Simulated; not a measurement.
Stress against strain in Ag

```yaml
crystal:
  lattice:
    - [2.88620, 0.00000, 0.00000]
    - [-1.44310, 2.49952, 0.00000]
    - [0.00000, 0.00000, 10.00000]
  atoms:
    - { symbol: Ag, position: [0.33333, 0.66667, 0.25000] }
    - { symbol: Ag, position: [0.66667, 0.33333, 0.75000] }
    - { symbol: Ag, position: [0.00000, 0.00000, 0.00000] }
    - { symbol: Ag, position: [0.00000, 0.00000, 0.50000] }
```

Atom numbers follow the list: Ag1, Ag2, Ag3, Ag4.

The cell comes from COD entry 1509194, which wasn't checked; take it as a given geometry.

These are results of an electronic-structure code, DFT, PBE, all-electron LAPW, scalar-relativistic, not measurements.

The runs use a Γ-centred 14×14×4 k mesh, Fermi–Dirac smearing of 0.08 eV, basis error target 0.5 meV/atom, no spin polarisation.

The strain is applied along the Cartesian axes of the cell as listed (the other components stay zero). Fractional coordinates are held (clamped ions).

σ is the change of stress from the unstrained cell, whose pressure is -0.38 GPa (positive in compression); in σ tension is positive, so slopes are stress–strain coefficients at that pressure. In a metal the k mesh adds noise.

Only quantities that a quadratic follows smoothly over the whole series are listed; rougher ones are left out.

| εzz | σzz (GPa) | σxx (GPa) |
| --- | --- | --- |
| -0.0300 | -3.80 | -1.90 |
| -0.0200 | -2.40 | -1.21 |
| 0.0000 | 0.00 | 0.00 |
| 0.0100 | 1.08 | 0.51 |
| 0.0200 | 2.10 | 0.95 |
| 0.0300 | 3.04 | 1.34 |

Task: Fit the series and read off the stiffness at zero strain.

Result: Least-squares fits y = p0 + p1 x + p2 x² to the rows give σzz (GPa): p1 = 113, p2 = -420; σxx (GPa): p1 = 54, p2 = -310. So C33 = 113 GPa and C13 = 54 GPa, for these axes.

Task: One run, at εzz = -0.0100, is withheld. Predict its row.

Result: The fits give -1.17, -0.57; the run gave -1.15, -0.57.

Time and hardware: 7 timed runs behind this (inputs of 4 atoms) took 57 s to 1.9 min of wall time each (median 63 s), on one thread of Intel Xeon Platinum 8488C (Sapphire Rapids), where recorded. Launch command of the longest: `dft run input.yaml --threads 1 --pin off --max-ram 3072MiB --backend cpu --events-out ev --progress --plain --runs-dir out`. Some hosts were shared with other jobs. The program was a development build.
